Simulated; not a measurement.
Input and command of a plane-wave DFT calculation:

```yaml
crystal:
  lattice:
    - [3.1393032032, 0.0, 0.0]
    - [-1.5696516016, 2.7187163241, 0.0]
    - [12.5532114207, 7.2475999929, 20.1532169914]
  atoms:
    - { symbol: C, position: [0.201055845, 0.6005279225, 0.0248099348] }
    - { symbol: Ta, position: [0.195331508, 0.097665754, 0.0884035123] }
    - { symbol: C, position: [0.189607171, 0.5948035855, 0.1519970898] }
    - { symbol: Ta, position: [0.183882834, 0.091941417, 0.2155906672] }
    - { symbol: C, position: [0.1781584969, 0.5890792485, 0.2791842447] }
    - { symbol: Ta, position: [0.1724341599, 0.08621708, 0.3427778222] }
    - { symbol: C, position: [0.1667098229, 0.5833549115, 0.4063713996] }
    - { symbol: Ta, position: [0.1609854859, 0.0804927429, 0.4699649771] }
    - { symbol: "N", position: [0.1609854859, 0.5804927429, 0.5324649771] }
    - { symbol: Ta, position: [0.1667098229, 0.0833549115, 0.5938713996] }
    - { symbol: "N", position: [0.1724341599, 0.58621708, 0.6552778222] }
    - { symbol: Ta, position: [0.1781584969, 0.0890792485, 0.7166842447] }
    - { symbol: "N", position: [0.183882834, 0.591941417, 0.7780906672] }
    - { symbol: Ta, position: [0.189607171, 0.0948035855, 0.8394970898] }
    - { symbol: "N", position: [0.195331508, 0.597665754, 0.9009035123] }
    - { symbol: Ta, position: [0.201055845, 0.1005279225, 0.9623099348] }
basis:
  ecutwfc: 420
kpoints:
  mp_grid: { grid: [12, 12, 2] }
hamiltonian:
  xc: pbesol
scf:
  occupations: { method: gaussian, width: 0.1 }
output:
  forces: true
  stress: true
  eigenvalues: true
  populations: true
relax:
  adjacent_minimum: "off"
  f_tol: 0.02
  max_steps: 70
  cell: { fix: [a, b, gamma], stress_tol: 0.15 }
```

```bash
dft run input.yaml --threads 2 --pin off --max-ram 5120MiB --backend cpu --events-out ev --progress --plain --runs-dir out
```

Processor: Arm Neoverse V2, 2 threads, on a host shared with other jobs.

Estimate time, memory and problem size.

About 8.1 min on 2 threads of Arm Neoverse V2, with other jobs on the host, peak memory 1.1 GiB. It solves 86 bands at 86 k points (the mesh reduced by the symmetry that the task leaves, which can be less than the crystal's) with about 3337 plane waves (on the last cell), in 38 SCF iterations over 6 ionic steps.
